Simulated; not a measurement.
The system is CdS.

```
Cd S
1.0
     4.26117    0.00000    0.00000
    -2.13058    3.69028    0.00000
     0.00000    0.00000    5.80417
Cd S
1 1
Direct
  0.00000 0.00000 0.44269
  0.66667 0.33333 0.43431
```

Measurements of this composition are mostly on another form, of space group No. 186.

```yaml
Program: an electronic-structure code
Task: relaxation of cell and atoms
Functional: revPBE
Dispersion: D4
Potentials_or_basis: built-in PAW
Cutoff: "420 eV (not typed: the program's choice for these potentials)"
k_mesh: 7 × 7 × 5
Occupations: fermi-dirac, width 0.05 eV
Spin: no spin polarisation
```

At the start: volume 45.64 Å³/atom.

Problem. How do energy, volume and symmetry change on relaxing?

Solution. It ends after 20 steps and the volume is 20.42 Å³/atom (-55.3 %); space group P-6m2 (No. 187, to 0.05 Å).

Step by step:
```csv
step,energy change (eV),largest force (eV/Å),volume (Å³)
1,0.0000,0.0001,91.27
2,-0.0041,0.0034,89.59
3,-0.0132,0.0113,84.74
4,-0.0282,0.0163,80.27
5,-0.0483,0.0188,76.34
6,-0.0691,0.0288,71.68
7,-0.0909,0.0414,67.16
8,-0.1089,0.0608,62.91
9,-0.1120,0.1105,58.49
10,-0.1359,0.1195,59.32
11,-0.1590,0.0312,58.87
12,-0.1908,0.0683,54.57
13,-0.2174,0.0534,50.71
14,-0.2607,0.1961,46.54
15,-0.3313,0.1949,44.29
16,-0.3732,0.1981,40.11
17,-0.3777,0.1691,40.96
18,-0.4132,0.0168,40.88
19,-0.4137,0.0024,40.84
20,-0.4107,0.0024,40.84
```

Final structure:
```
Cd S
1.0
     3.71047    0.00000    0.00000
    -1.85524    3.21337    0.00000
     0.00000    0.00000    3.42499
Cd S
1 1
Direct
  0.00000 0.00000 0.68874
  0.66667 0.33333 0.18826
```

Caveat: the volume moved by over 15 %; the plane-wave basis is chosen anew once the cell has moved, so the energies of steps on either side of that aren't comparable; pairwise dispersion overbinds metals, which lowers pressure and volume; the PAW data sets come from PBE, with cores solved anew for the run's functional, which leaves a small shift of forces and pressure.

Cost: the revPBE+D4 cell relaxation behind this (2 atoms in its input) took 27 s of wall time on 2 threads of Intel Xeon 6975P-C (Granite Rapids), with a peak memory of 0.43 GiB. Command: `dft run input.yaml --threads 2 --pin off --max-ram 5632MiB --backend cpu --events-out ev --progress --plain --runs-dir out`. The host was shared with other jobs. The program was a development build.
